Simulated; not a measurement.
# ZrC (Fm-3m): notebook, part 2 of 2

## (4) Band structure, PBE

input.yaml

```yaml
crystal:
  lattice:
    - [0.0, 2.365, 2.365]
    - [2.365, 0.0, 2.365]
    - [2.365, 2.365, 0.0]
  atoms:
    - { symbol: Zr, position: [0.5, 0.5, 0.5] }
    - { symbol: C, position: [0.0, 0.0, 0.0] }
kpoints:
  mp_grid: { grid: [10, 10, 10] }
  band_path:
    path:
      - [0.0, 0.0, 0.0]
      - [0.5, 0.0, 0.5]
      - [0.5, 0.25, 0.75]
      - [0.375, 0.375, 0.75]
      - [0.0, 0.0, 0.0]
      - [0.5, 0.5, 0.5]
      - [0.625, 0.25, 0.625]
      - [0.5, 0.25, 0.75]
    npoints: 6
scf:
  occupations: { method: fermi_dirac, width: 0.05 }
hamiltonian:
  xc: pbe
  pseudopotentials: { kind: all_electron, lapw: { basis_error: 0.001 } }
output:
  forces: true
  stress: true
  eigenvalues: true
```

Potentials or basis: all-electron LAPW, scalar-relativistic.

On the command line:

```
$ dft run input.yaml --threads 1 --pin off --max-ram 3072MiB --backend cpu --events-out ev --progress --plain --runs-dir out
```

Standard output:

```text
Warning: RAYON_NUM_THREADS=1 ignored (pool sized by the plan → 1); use --threads N
LAPW: plane waves up to 8.166 Å⁻¹, error target 1.0e-3 eV per atom; small_component_spin mean_spin; C in spheres of 1.050 Å, 6 of its electrons in bands, Dirac shells []; Zr in spheres of 1.315 Å, 30 of its electrons in bands, Dirac shells [] (how accurate: hamiltonian.pseudopotentials.lapw.basis_error, Limitations)
Engine: dft, aarch64-unknown-linux-gnu
Pseudopotentials: kind: all_electron
Pseudopotential: Zr, LAPW, valence charge 30, lapw/all_electron/scalar/gaussian/Zr, Koelling and Harmon's equation, gaussian nucleus
Pseudopotential: C, LAPW, valence charge 6, lapw/all_electron/scalar/gaussian/C, Koelling and Harmon's equation, gaussian nucleus
Functional definition: PBE
  parameter kappa = 0.804
  parameter beta = 0.06672455060314922
  exchange = pbe_x(kappa = kappa, mu = beta*pi^2/3)
  correlation = pbe_c(beta = beta)
Crystal: 2 atoms, lattice volume = 26.456 Å³
Basis set: ecut = 254.07267823057998 eV, 259 PW (Γ), exchange–correlation at level 2
Bands: 22, of which v1, the nominal top of the filled ones, is band 18 counted from 1 (17 counted from 0)
Symmetry: 48 space group operations
Space group: Fm-3m (ITA 225), of the structure as read, at distance tolerance 3.0e-5 Å
k-points: 47 of 1000
Non-local potential: Zr, projectors of the file, none
Non-local potential: C, projectors of the file, none
Initial density: superposition of atomic densities (chi_scale 0.1, normalization cell, long waves kept (reshape's long-wave potential 0.00 eV rms))
Initial wavefunctions: plane waves of lowest kinetic energy (no species holds an atomic orbital)
Functional: x = pbe(κ = 0.804, μ = 0.2195149727645171), c = pbe(β = 0.06672455060314922)
iter 1 solved again at ethr=1.56e-2 eV; its pass at ethr=1.00e-1 eV (dr2=5.60e0 eV) is discarded
SCF iter   1: F=—  HF=-98967.564334 eV  |F-HF|=—  |Δ(HF+E_count)|=         —  Δρ=1.20e-1  dr2=5.59e0  ethr=1.56e-2  ⟨swp⟩=2.0  Hψ=6632  notcnv=0
preconditioner: auto → Kerker (q_TF=auto, 2.872 Å⁻¹)  [metal: Δε(μ)=0.065 eV  Ē_g=18.217 eV  σ=0.050 eV  W_gap=0.29  n_scr=14 (ndim 8)  ℏωp=27.0 eV  f_vac=0.000  D(μ)=0.15/eV (n_scr^D=0)]
iter 2 solved again at ethr=1.76e-4 eV; its pass at ethr=1.55e-2 eV (dr2=6.33e-2 eV) is discarded
SCF iter   2: F=—  HF=-98965.688577 eV  |F-HF|=—  |Δ(HF+E_count)|=    1.88e0  Δρ=1.88e-2  dr2=6.30e-2  ethr=1.76e-4  ⟨swp⟩=2.0  Hψ=5209  notcnv=0
preconditioner: auto → none  [insulator: Δε(μ)=0.145 eV  Ē_g=17.898 eV  σ=0.050 eV  W_gap=0.62  n_scr=14 (ndim 8)  ℏωp=27.0 eV  f_vac=0.000  D(μ)=0.33/eV (n_scr^D=0)  ε∞_Penn≈3.3]
SCF iter   3: F=—  HF=-98965.688302 eV  |F-HF|=—  |Δ(HF+E_count)|=         —  Δρ=1.02e-2  dr2=1.62e-2  ethr=1.75e-4  ⟨swp⟩=2.0  Hψ=3208  notcnv=0
the basis was enlarged: its passes take 200.0 KiB over the memory plan, 1 of 1 planned eigensolver slots
SCF iter   4: F=—  HF=-98965.689514 eV  |F-HF|=—  |Δ(HF+E_count)|=   1.21e-3  Δρ=1.73e-3  dr2=9.77e-4  ethr=4.49e-5  ⟨swp⟩=2.7  Hψ=3442  notcnv=0
SCF iter   5: F=—  HF=-98965.689374 eV  |F-HF|=—  |Δ(HF+E_count)|=   1.40e-4  Δρ=4.86e-4  dr2=8.02e-5  ethr=2.72e-6  ⟨swp⟩=2.0  Hψ=3197  notcnv=0
SCF iter   6: F=—  HF=-98965.689353 eV  |F-HF|=—  |Δ(HF+E_count)|=   2.17e-5  Δρ=3.07e-5  dr2=2.28e-7  ethr=2.23e-7  ⟨swp⟩=2.0  Hψ=3197  notcnv=0
SCF iter   7: F=—  HF=-98965.689353 eV  |F-HF|=—  |Δ(HF+E_count)|=   3.63e-7  Δρ=1.25e-5  dr2=4.55e-8  ethr=6.33e-10  ⟨swp⟩=2.7  Hψ=3269  notcnv=0
SCF iter   8: F=-98965.689353 eV  HF=-98965.689353 eV  |F-HF|=1.75e-10  |Δ(HF+E_count)|=   1.99e-8  Δρ=9.65e-7  dr2=1.69e-10  ethr=1.26e-10  ⟨swp⟩=2.1  Hψ=3205  notcnv=0
SCF 1 converged in 8 iterations: F = -98965.689353 eV  dr2 = 1.69e-10
NSCF: frozen V_eff on 43 k-points
SCF converged after 8 iterations
Free energy (F): -98965.689353 eV
Harris-Foulkes:  -98965.689353 eV  (|F-HF|=1.75e-10)
Internal energy: -98965.686776 eV  (E = F + TS)
E sigma→0 (E₀):  -98965.688065 eV
Entropy (-TS):   -0.002577 eV (-1.288 meV/atom)
Fermi energy:    16.182035 eV
--- Per-component energies (eV) ---
  E_band       = -4576.463233
  E_kinetic    = 102182.914329
  E_xc         = -3258.138102
  E_electrostatic = -197890.463003  (all electrons and nuclei)
  E_smearing   = -0.002577  (= −TS)
  E_closure    = 0.000000  (closes the sum)
  E_atoms      = -98947.444364  (free atoms, spherical and without spin; not in F)
  Σ components = -98965.689353   (vs F -98965.689353, Δ=0.00e0)
  Basis errors (estimates in eV, not in F): energy 3.4e-4 per atom: plane waves 3.0e-4 (1.7e-4 summed), levels above the bands 3.9e-27, relativity 2.9e-8, radial functions 4.1e-5, core shells 1.4e-13; eigenvalues (radial functions only) 4.5e-6; not estimated: angular momenta, meshes, grids; target (lapw.basis_error) 1.0e-3; muffin-tin radii C 1.050 Å, Zr 1.315 Å
--- Forces (eV/Å), atoms counted from 1 ---
  atom   1  Zr    -0.00000000    -0.00000000     0.00000000
  atom   2  C     -0.00000000    -0.00000000    -0.00000000
  max |Σ_I F_I| component: 1.00e-30 eV/Å
--- Stress (GPa, compression-positive) ---
       -2.860096      -0.000000      -0.000000
       -0.000000      -2.860096       0.000000
       -0.000000       0.000000      -2.860096
  P = ⅓ Tr σ = -2.8601 GPa (-28.601 kbar)
--- Band table (eV; the first three rows and the last of 47) ---
  k-point 0: bands = ["-381.8727", "-294.7537", "-294.7537", "-294.7537", "-248.4750", "-151.9199", "-151.9199", "-151.9199", "-151.9073", "-151.9073", "-31.9987", "-9.7237", "-9.7237", "-9.7237", "4.9314", "17.1021", "17.1021", "17.1021", "17.2594", "17.2594", "17.2594", "18.9291"]
  k-point 1: bands = ["-381.8727", "-294.7537", "-294.7537", "-294.7537", "-248.4750", "-151.9199", "-151.9199", "-151.9199", "-151.9073", "-151.9073", "-31.9899", "-9.8051", "-9.7309", "-9.7309", "5.1498", "15.8167", "16.1096", "16.1096", "17.6229", "17.6229", "18.0519", "20.0152"]
  k-point 2: bands = ["-381.8727", "-294.7537", "-294.7537", "-294.7537", "-248.4750", "-151.9199", "-151.9199", "-151.9199", "-151.9073", "-151.9073", "-31.9668", "-10.0125", "-9.7497", "-9.7497", "5.7517", "14.2413", "14.9416", "14.9416", "18.2591", "18.2591", "18.6090", "21.8521"]
  k-point 46: bands = ["-381.8727", "-294.7537", "-294.7537", "-294.7537", "-248.4750", "-151.9199", "-151.9199", "-151.9199", "-151.9073", "-151.9073", "-31.8748", "-10.2660", "-10.1367", "-10.0079", "6.6954", "13.7845", "13.8653", "13.8760", "18.5496", "20.2084", "21.7095", "22.6242"]
```

bands.tsv:

```text
[... 19 lines left out ...]
1.106974	-398.054705	-310.935723	-310.935723	-310.935723	-264.657002	-168.101915	-168.101913	-168.101913	-168.089334	-168.089333	-48.065377	-26.550518	-26.153464	-26.153464	-9.993044	-2.513494	-1.575701	-0.072192	-0.072192	4.211174	5.530604	5.530604
[... 35 lines left out ...]
6.226383	-398.054705	-310.935723	-310.935723	-310.935723	-264.657002	-168.101915	-168.101914	-168.101913	-168.089334	-168.089333	-48.057074	-26.409523	-26.361282	-26.186067	-9.418099	-2.656906	-2.338367	-2.271959	2.860155	3.566945	5.522770	6.764417
6.304658	-398.054705	-310.935723	-310.935723	-310.935723	-264.657002	-168.101914	-168.101914	-168.101913	-168.089334	-168.089333	-48.056842	-26.383759	-26.383759	-26.191892	-9.413373	-2.603608	-2.341566	-2.341566	3.221569	3.221569	5.528284	6.866562
```

Wall time 10 s (1 thread of Arm Neoverse V1, shared host); peak memory 0.28 GiB.

Results:

* Free energy: -98965.6894 eV
* Pressure: -2.9 GPa
* Band gap along the path: none (metal or under the smearing width)

Levels at the corners of the path, in eV from the Fermi level:
```tsv
point	band 14	band 15	band 16	band 17	band 18	band 19	band 20	band 21	band 22
Γ	-25.91	-11.25	0.92	0.92	0.92	1.08	1.08	1.08	2.75
X	-26.17	-10.07	-2.10	-1.71	0.03	0.03	4.34	5.52	5.52
W	-26.19	-9.41	-2.60	-2.34	-2.34	3.22	3.22	5.53	6.87
K	-26.10	-9.48	-3.01	-2.30	-1.56	1.47	4.76	5.27	7.18
Γ	-25.91	-11.25	0.92	0.92	0.92	1.08	1.08	1.08	2.75
L	-25.98	-8.27	-5.23	-2.88	-2.88	4.39	4.39	5.20	6.44
U	-26.10	-9.48	-3.01	-2.30	-1.56	1.47	4.76	5.27	7.18
W	-26.19	-9.41	-2.60	-2.34	-2.34	3.22	3.22	5.53	6.87
```

## (5) The runs side by side

| task | level | potentials or basis | spin | k mesh | cutoff (eV) | pressure (GPa) |
| --- | --- | --- | --- | --- | --- | --- |
| phonons | LDA | all-electron LAPW, scalar-relativistic | off | 7 × 7 × 7 | 267 | - |
| band structure | PBE | all-electron LAPW, relativistic spinors | SOC, no magnetisation | 7 × 7 × 7 | 258 | -2.9 |
| band structure | PBE | all-electron LAPW, scalar-relativistic | off | 10 × 10 × 10 | 254 | -2.9 |

Alike in all rows: cell as given; smearing fermi-dirac 0.05 eV; basis error allowed 0.001 eV/atom.

Caveats: the k mesh is thin for a metal, which can move the energy by tens of meV per atom (some runs); a metal's response needs a denser mesh (some runs).

Compare energies only between runs with the same functional and basis.
